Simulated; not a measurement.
# Hf2Si (P1): convergence with ecutrho ratio

Aim: find how far ecutrho ratio must go before the results for Hf2Si settle, at LDA. This setting moves, with any that are tied to it; all else stays.

Program: an electronic-structure code. These are calculated values, not measurements. Logs are shortened: lines on timing, memory, paths and dates and some standing lists are left out, and cuts for length are marked.

## Step 1: The cell of the first run

The typed cell holds 6 atoms: a = 5.303 Å, b = 5.303 Å, c = 5.303 Å, α = 103.72°, β = 103.72°, γ = 121.71°.

The cell comes from a database or a generator and needn't be the stable form of this composition.

The cell isn't the ideal one: atoms moved at random, drawn with an rms of 0.05 Å.

## Step 2: With ecutrho ratio 4

File input.yaml:

```yaml
crystal:
  lattice:
    - [-3.275352224, 3.275352224, 2.582823393]
    - [3.275352224, -3.275352224, 2.582823393]
    - [3.275352224, 3.275352224, -2.582823393]
  atoms:
    - { symbol: Hf, position: [0.169061, 0.652629, 0.815546] }
    - { symbol: Hf, position: [0.666991, 0.852751, 0.498764] }
    - { symbol: Hf, position: [0.847756, 0.345631, 0.197908] }
    - { symbol: Hf, position: [0.343095, 0.158145, 0.503497] }
    - { symbol: Si, position: [0.737211, 0.73742, -0.011318] }
    - { symbol: Si, position: [0.248604, 0.251038, 0.010843] }
hamiltonian:
  xc: lda
  pseudopotentials: { kind: paw }
kpoints:
  mp_grid: { grid: [5, 5, 4] }
scf:
  occupations: { method: gaussian, width: 0.05 }
output:
  forces: true
  stress: true
  eigenvalues: true
basis:
  ecutrho_ratio: 4
```

Potentials or basis: built-in PAW.

Run with:

```bash
dft run input.yaml --threads 2 --pin off --max-ram 5632MiB --backend cpu --events-out ev --progress --plain --runs-dir out
```

The log of the run:

```text
Warning: RAYON_NUM_THREADS=2 ignored (pool sized by the plan → 2); use --threads N
Engine: dft, aarch64-unknown-linux-gnu
Pseudopotentials: kind: paw
Pseudopotential: Hf, paw, valence charge 26, recommended cutoff 420 eV (normal), Hf.paw
Pseudopotential: Si, paw, valence charge 4, recommended cutoff 420 eV (normal), Si.paw
Functional definition: SPW92
  exchange = slater_x
  correlation = pw_c
Crystal: 6 atoms, lattice volume = 110.833 Å³
Basis set: ecut = 420 eV, 2153 PW (Γ)
Bands: 68, of which v1, the nominal top of the filled ones, is band 56 counted from 1 (55 counted from 0)
Symmetry: 1 space group operations
Space group: P1 (ITA 1), of the structure as read, at distance tolerance 4.8e-5 Å
k-points: 51 of 100 (time reversal used)
Non-local potential: Hf, projectors of the file, l = 0: 3, l = 1: 2, l = 2: 2, l = 3: 3
Non-local potential: Si, projectors of the file, l = 0: 2, l = 1: 2, l = 2: 2
PAW form: soft (Blöchl's): semilocal exchange-correlation on the pseudo side does not see the compensation charge
PAW frozen core: Hf, regenerated for the run's functional, and the local potential with it (the file was generated under x = pbe(κ = 0.804, μ = 0.2195149727645171), c = pbe(β = 0.06672455060314922))
PAW frozen core: Si, regenerated for the run's functional, and the local potential with it (the file was generated under x = pbe(κ = 0.804, μ = 0.2195149727645171), c = pbe(β = 0.06672455060314922))
PAW one-centre angular grid: Hf, 590 points (default); XC on 64 Gauss nodes
PAW one-centre angular grid: Si, 110 points (default); XC on 64 Gauss nodes
Initial density: superposition of atomic densities (neutral atoms: chi_scale 0, normalization atom), corrected by the library's trained network
Initial wavefunctions: pseudopotential atomic-orbital guess
Functional: x = slater, c = lda
SCF iter   1: F=—  HF=-63129.272263 eV  |F-HF|=—  |Δ(HF+E_count)|=         —  Δρ=5.88e-3  dr2=2.61e-2  ethr=1.77e-3  ⟨swp⟩=5.9  Hψ=11812  notcnv=0  defer=20
preconditioner: auto → Kerker (q_TF=auto, 2.733 Å⁻¹)  [metal: Δε(μ)=0.020 eV  Ē_g=16.959 eV  σ=0.050 eV  W_gap=0.22  n_scr=38 (ndim 8)  ℏωp=36.0 eV  f_vac=0.000  D(μ)=2.92/eV (n_scr^D=16)]
SCF iter   2: F=—  HF=-63129.268777 eV  |F-HF|=—  |Δ(HF+E_count)|=   3.49e-3  Δρ=3.52e-3  dr2=1.12e-2  ethr=2.33e-5  ⟨swp⟩=3.0  Hψ=6005  notcnv=0  defer=74
SCF iter   3: F=—  HF=-63129.267842 eV  |F-HF|=—  |Δ(HF+E_count)|=   9.35e-4  Δρ=1.13e-3  dr2=1.53e-3  ethr=1.00e-5  ⟨swp⟩=2.0  Hψ=5197  notcnv=0  defer=74
SCF iter   4: F=—  HF=-63129.266375 eV  |F-HF|=—  |Δ(HF+E_count)|=   1.47e-3  Δρ=4.33e-4  dr2=1.76e-4  ethr=1.37e-6  ⟨swp⟩=2.0  Hψ=6042  notcnv=0  defer=74
SCF iter   5: F=—  HF=-63129.266300 eV  |F-HF|=—  |Δ(HF+E_count)|=   7.43e-5  Δρ=8.16e-5  dr2=9.89e-6  ethr=1.57e-7  ⟨swp⟩=2.0  Hψ=5807  notcnv=0  defer=74
SCF iter   6: F=—  HF=-63129.266307 eV  |F-HF|=—  |Δ(HF+E_count)|=   6.37e-6  Δρ=3.18e-5  dr2=1.29e-6  ethr=8.83e-9  ⟨swp⟩=2.1  Hψ=6038  notcnv=0  defer=74
SCF iter   7: F=—  HF=-63129.266307 eV  |F-HF|=—  |Δ(HF+E_count)|=   3.17e-7  Δρ=2.39e-5  dr2=9.58e-7  ethr=1.15e-9  ⟨swp⟩=2.3  Hψ=6083  notcnv=0  defer=74
SCF iter   8: F=-63129.266306 eV  HF=-63129.266306 eV  |F-HF|=2.37e-8  |Δ(HF+E_count)|=   9.52e-7  Δρ=5.14e-6  dr2=4.35e-8  ethr=8.93e-11  ⟨swp⟩=9.2  Hψ=19985  notcnv=0
SCF 1 converged in 8 iterations: F = -63129.266306 eV  dr2 = 4.35e-8
SCF converged after 8 iterations
Free energy (F): -63129.266306 eV
Harris-Foulkes:  -63129.266306 eV  (|F-HF|=2.37e-8)
Internal energy: -63129.262719 eV  (E = F + TS)
E sigma→0 (E₀):  -63129.264513 eV
Entropy (-TS):   -0.003586 eV (-0.598 meV/atom)
Fermi energy:    18.039723 eV
--- Per-component energies (eV) ---
  E_band       = 100.204451
  E_kinetic    = 1783.308278
  E_local      = -22210.684048  (includes V_loc(G=0)·N_el)
  E_nonlocal   = -4878.121821
  E_hartree    = 10458.374348
  E_xc         = -1303.286814
  E_vxc        = -1165.195196  (∫ρ·V_xc dr)
  E_paw        = -27714.384038  (= ΣΔE_a)
  E_vpaw       = 5654.131324  (= ΣTr[D̂ρ^β])
  E_aug_tail   = 0.000005  (compensation charges beyond the density's cutoff)
  E_ewald      = -19274.466262
  E_core_change = 9.997632  (= ΣΔE_core)
  E_smearing   = -0.003586  (= −TS)
  E_closure    = 0.000000  (closes the sum)
  Σ components = -63129.266306   (vs F -63129.266306, Δ=0.00e0)
--- Forces (eV/Å), atoms counted from 1 ---
  atom   1  Hf     0.73234996    -0.64040639    -0.15887954
  atom   2  Hf     0.11574684     0.14455906    -0.28763649
  atom   3  Hf    -0.22842519    -0.23774487     0.04342099
  atom   4  Hf    -0.26954071     0.00170620    -0.18347573
  atom   5  Si     0.13575849     0.70742855     0.52892024
  atom   6  Si    -0.48591092     0.02445937     0.05765052
  max |Σ_I F_I| component: 2.15e-5 eV/Å
--- Stress (GPa, compression-positive) ---
       -6.478727       0.428161      -0.128382
        0.428161      -5.479078       0.438812
       -0.128382       0.438812      -5.870075
  P = ⅓ Tr σ = -5.9426 GPa (-59.426 kbar)
--- Band table (eV; the first three rows and the last of 51) ---
  k-point 0: bands = ["-43.3231", "-43.2884", "-43.2463", "-43.2401", "-12.2754", "-12.2311", "-12.1245", "-12.1168", "-12.0898", "-12.0701", "-11.9863", "-11.9665", "-11.9621", "-11.6492", "-11.6203", "-11.6066", "6.6249", "6.6603", "6.6625", "6.6643", "6.6672", "6.6700", "6.6726", "6.6733", "6.6754", "6.6772", "6.6781", "6.6798", "6.6842", "6.6849", "6.6931", "6.6998", "6.7019", "6.7026", "6.7066", "6.7083", "6.7094", "6.7126", "6.7132", "6.7190", "6.7314", "6.7354", "6.7391", "6.7418", "7.4938", "12.0272", "14.1092", "14.4500", "14.8423", "14.8670", "16.6285", "16.6776", "16.7770", "16.8263", "17.0769", "17.1873", "19.8761", "20.0880", "20.2156", "20.4335", "20.5339", "20.5919", "20.7021", "21.4894", "22.2394", "23.0782", "23.5681", "23.8167"]
  k-point 1: bands = ["-43.3165", "-43.2870", "-43.2542", "-43.2402", "-12.2647", "-12.2184", "-12.1549", "-12.1155", "-12.0897", "-12.0770", "-12.0017", "-11.9573", "-11.8566", "-11.6802", "-11.6669", "-11.6232", "6.6417", "6.6591", "6.6616", "6.6640", "6.6662", "6.6686", "6.6697", "6.6731", "6.6773", "6.6790", "6.6796", "6.6838", "6.6844", "6.6868", "6.6924", "6.7001", "6.7014", "6.7052", "6.7058", "6.7083", "6.7114", "6.7129", "6.7134", "6.7184", "6.7252", "6.7297", "6.7391", "6.7424", "7.8673", "12.2454", "13.0236", "13.6470", "15.3505", "15.5440", "16.2757", "16.7253", "16.7548", "16.7816", "16.9401", "17.2611", "19.4362", "19.6895", "19.9431", "20.0361", "20.2894", "21.1934", "22.2687", "22.3456", "22.8186", "22.8310", "23.2492", "23.7927"]
  k-point 2: bands = ["-43.3092", "-43.2817", "-43.2668", "-43.2403", "-12.2601", "-12.2021", "-12.1346", "-12.1101", "-12.0849", "-12.0736", "-12.0612", "-11.9340", "-11.7555", "-11.7530", "-11.7182", "-11.6261", "6.6553", "6.6564", "6.6574", "6.6618", "6.6638", "6.6695", "6.6744", "6.6771", "6.6783", "6.6797", "6.6801", "6.6856", "6.6868", "6.6888", "6.6912", "6.7020", "6.7023", "6.7027", "6.7060", "6.7084", "6.7122", "6.7127", "6.7134", "6.7177", "6.7193", "6.7222", "6.7390", "6.7428", "8.3625", "11.9959", "12.5831", "13.3721", "15.6366", "15.7397", "15.8324", "15.9144", "16.6120", "16.9358", "17.4300", "17.5945", "19.3105", "19.4015", "19.7021", "20.2207", "20.8648", "21.4887", "22.0548", "22.6704", "22.7450", "22.8775", "22.9982", "23.6612"]
  k-point 50: bands = ["-43.3096", "-43.2854", "-43.2533", "-43.2497", "-12.3188", "-12.2225", "-12.1858", "-12.1078", "-12.0429", "-12.0178", "-11.9670", "-11.9519", "-11.8094", "-11.7805", "-11.6807", "-11.6259", "6.6481", "6.6542", "6.6617", "6.6641", "6.6690", "6.6702", "6.6727", "6.6752", "6.6757", "6.6787", "6.6797", "6.6824", "6.6847", "6.6910", "6.6946", "6.6974", "6.7002", "6.7045", "6.7072", "6.7100", "6.7120", "6.7145", "6.7164", "6.7194", "6.7253", "6.7280", "6.7318", "6.7348", "8.3305", "11.2852", "13.0609", "14.4611", "14.6520", "15.8382", "15.9906", "16.6044", "16.8237", "17.1598", "17.2922", "17.3733", "18.8876", "19.1479", "19.6787", "20.0193", "20.6729", "21.8837", "21.9904", "22.1854", "22.2716", "22.6582", "23.1904", "23.5684"]
```

It took 19 s on 2 threads of Arm Neoverse V2, shared host; peak memory 0.54 GiB.

Results:

```
Free energy            : -63129.2663 eV
Pressure               : -5.9 GPa
Largest force          : 0.986 eV/Å
Band gap on the k mesh : none (metal or under the smearing width)
```

## Step 3: With ecutrho ratio 5

Edit input.yaml of step 2 so:

```diff
@@ -24,2 +24,2 @@
 basis:
-  ecutrho_ratio: 4
+  ecutrho_ratio: 5
```

Potentials or basis: built-in PAW.

Run with:

```bash
dft run input.yaml --threads 2 --pin off --max-ram 5632MiB --backend cpu --events-out ev --progress --plain --runs-dir out
```

Run time: 19 s. Hardware: 2 threads of Arm Neoverse V2, shared host; peak memory 0.54 GiB.

Results:

| Quantity | Value |
| --- | --- |
| Free energy | -63129.2663 eV |
| Pressure | -5.9 GPa |
| Largest force | 0.986 eV/Å |
| Band gap on the k mesh | none (metal or under the smearing width) |

## Step 4: With ecutrho ratio 6

Edit input.yaml of step 3 so:

```diff
@@ -24,2 +24,2 @@
 basis:
-  ecutrho_ratio: 5
+  ecutrho_ratio: 6
```

Run with:

```bash
dft run input.yaml --threads 2 --pin off --max-ram 5632MiB --backend cpu --events-out ev --progress --plain --runs-dir out
```

Run time: 19 s. Hardware: 2 threads of Arm Neoverse V2, shared host; peak memory 0.56 GiB.

What came out:

```yaml
Free_energy: -63129.2663 eV
Pressure: -5.9 GPa
Largest_force: 0.986 eV/Å
Band_gap_on_the_k_mesh: none (metal or under the smearing width)
```

## Step 5: With ecutrho ratio 8

Edit input.yaml of step 4 so:

```diff
@@ -24,2 +24,2 @@
 basis:
-  ecutrho_ratio: 6
+  ecutrho_ratio: 8
```

Run with:

```bash
dft run input.yaml --threads 2 --pin off --max-ram 5632MiB --backend cpu --events-out ev --progress --plain --runs-dir out
```

It took 19 s on 2 threads of Arm Neoverse V2, shared host; peak memory 0.58 GiB.

It converged, with:

```
Free energy            : -63129.2663 eV
Pressure               : -5.9 GPa
Largest force          : 0.986 eV/Å
Band gap on the k mesh : none (metal or under the smearing width)
```

## Step 6: With ecutrho ratio 10

Edit input.yaml of step 5 so:

```diff
@@ -24,2 +24,2 @@
 basis:
-  ecutrho_ratio: 8
+  ecutrho_ratio: 10
```

Potentials or basis: built-in PAW.

Run with:

```bash
dft run input.yaml --threads 2 --pin off --max-ram 5632MiB --backend cpu --events-out ev --progress --plain --runs-dir out
```

Wall time 19 s (2 threads of Arm Neoverse V2, shared host); peak memory 0.61 GiB.

The run converged. Its results:

* Free energy: -63129.2663 eV
* Pressure: -5.9 GPa
* Largest force: 0.986 eV/Å
* Band gap on the k mesh: none (metal or under the smearing width)

## Step 7: With ecutrho ratio 12

Edit input.yaml of step 6 so:

```diff
@@ -24,2 +24,2 @@
 basis:
-  ecutrho_ratio: 10
+  ecutrho_ratio: 12
```

Run with:

```bash
dft run input.yaml --threads 2 --pin off --max-ram 5632MiB --backend cpu --events-out ev --progress --plain --runs-dir out
```

It took 18 s on 2 threads of Arm Neoverse V2, shared host; peak memory 0.64 GiB.

Results (log left out):

- Free energy: -63129.2663 eV
- Pressure: -5.9 GPa
- Largest force: 0.986 eV/Å
- Band gap on the k mesh: none (metal or under the smearing width)

## Step 8: The series at a glance

```
ecutrho ratio  energy less the tightest run, at zero smearing (meV/atom)  SCF cycles  CPU time (s)  peak memory (GiB)
            4                                                       0.00           8            37               0.54
            5                                                       0.00           8            38               0.54
            6                                                       0.00           8            37               0.56
            8                                                       0.00           8            37               0.58
           10                                                       0.00           8            37               0.61
           12                                                       0.00           8            36               0.64
```

Against the tightest run, the energy stays within 1 meV/atom from 4 on. The tightest run that finished is the yardstick and may itself not be fully converged.

Caveats: the PAW data sets come from PBE, with cores solved anew for the run's functional, which leaves a small shift of forces and pressure.
